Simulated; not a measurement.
Levels of theory for B2O3 (Cmc2_1)

All numbers come from a plane-wave code. Spin-unpolarised throughout; all numbers are computed.

Structure: B2O3 (Cmc2_1) from a database of computed structures, at its r2SCAN minimum. Space group Cmc2_1 (No. 36), orthorhombic; conventional cell a = 7.808 Å, b = 4.617 Å, c = 4.132 Å, 7.45 Å³ an atom. B has 4 O at 1.38–1.51 Å; O has 2 B at 1.38 Å; O has 3 B at 1.49–1.51 Å.

Band edges at fixed r2SCAN geometry:
```
   level  k mesh  gap (eV)      kind                       edges  least direct gap (eV)       rough cost
     LDA   6×6×6      8.37  indirect  (-0.109, 0.109, 0.370) → Γ                   8.70  14 core-seconds
  r2SCAN   6×6×6      9.36  indirect  (-0.109, 0.109, 0.370) → Γ                   9.66  30 core-seconds
   HSE06   6×6×6     10.63  indirect  (-0.109, 0.109, 0.370) → Γ                  10.89  14 core-minutes
DDH-PBE0   6×6×6     12.32  indirect  (-0.109, 0.109, 0.370) → Γ                  12.55  19 core-minutes
    PBE0   6×6×6     11.40  indirect  (-0.109, 0.109, 0.370) → Γ                  11.65  15 core-minutes
```
Wave cutoffs: 420 eV, 500 eV (r2SCAN).
Points off the special ones are mesh points or PBE's searched band edges, reused at the other levels. PBE's own run along the path (8.65 eV) came before the search for the edges and missed one, so it isn't listed. Set aside, since their points miss a band edge that the other levels read or their mesh is too coarse: LC-ωPBE.
Costs come from shared machines and give only the order. The runs had 4 threads of Intel(R) Xeon(R) Processor @ 2.70GHz (shared host).

HSE06 gives an indirect gap of 10.63 eV, from k = (-0.109, 0.109, 0.370) to Γ; the least direct gap is 10.89 eV at Γ. With r2SCAN, at Γ the top three valence levels group as 1+1+1 from the top, spread over 361 meV.

Among these functionals the gap stays indirect.

r2SCAN (ground state on 6×6×6): ε∞: 2.94, 2.84 and 2.89 along x, y and z. Born charges, averaged over directions: B +2.62, O -1.75 to -1.73 e. PBE (ground state on 6×6×6): The electronic dielectric tensor ε∞ is 3.09, 2.95 and 3.00 along x, y and z. Born charges, averaged over directions: B +2.59, O -1.73 e.

On the PBEsol cell (a = 7.826 Å, b = 4.625 Å, c = 4.135 Å), with PBEsol: All optical modes at Γ are real, from 278 to 1242 cm⁻¹ without the longitudinal term; this says nothing of other wave vectors. With the long-range field the highest mode reaches 1513 cm⁻¹. ε∞: 3.12, 2.97 and 3.02 along x, y and z. With the ions relaxed, ε⁰ is 6.3, 6.2 and 6.3 along x, y and z. Born charges, averaged over directions: B +2.59, O -1.73 e.

Coordinates of k points refer to the reciprocal vectors of the primitive cell of the runs.

The meshes of the hybrids are coarse, so their gaps aren't converged to the digits shown.

The splittings at Γ are without spin-orbit coupling, which regroups them where it is of like size or larger.
